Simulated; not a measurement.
Ga2Cu:

```
CELL_PARAMETERS angstrom
2.83000 0.00000 0.00000
0.00000 2.83000 0.00000
0.00000 0.00000 5.83900
ATOMIC_POSITIONS crystal
Ga 0.50000 0.50000 0.70500
Ga 0.50000 0.50000 0.29500
Cu 0.00000 0.00000 0.00000
```

Program: an electronic-structure code. Alike in all runs: task projected density of states; potentials or basis built-in PAW; no spin polarisation; cell as given; k mesh 5 × 5 × 3; smearing fermi-dirac 0.05 eV; the mesh is coarse, so values aren't converged.

**Question.** Order these runs on this cell by their pressure, lowest first.
A. level LDA; cutoff (eV) 420
B. level PBE0; cutoff (eV) 420
C. level r2SCAN0; cutoff (eV) 500

**Answer.** A (-7.8 GPa), C (-3.9 GPa), B (-1.5 GPa).

Caveats: all runs use coarse meshes; the PAW data sets come from PBE, with cores solved anew for the run's functional, which leaves a small shift of forces and pressure; forces of over 1 eV/Å show positions far from the minimum, so gaps and moduli don't describe the material at rest; the density of states is complete only up to the lowest level of the last band computed; the thresholds are loose for stress (some runs).

Runs at the PBE level aren't shown here.

Time and hardware: 3 timed runs behind this (inputs of 3 atoms) took 2.3 to 38 s of wall time each, on 2 threads of Arm Neoverse V1. Launch command: `dft run input.yaml --threads 2 --pin off --max-ram 5632MiB --backend cpu --events-out ev --progress --plain --runs-dir out`. The hosts were shared with other jobs. The program was a development build.
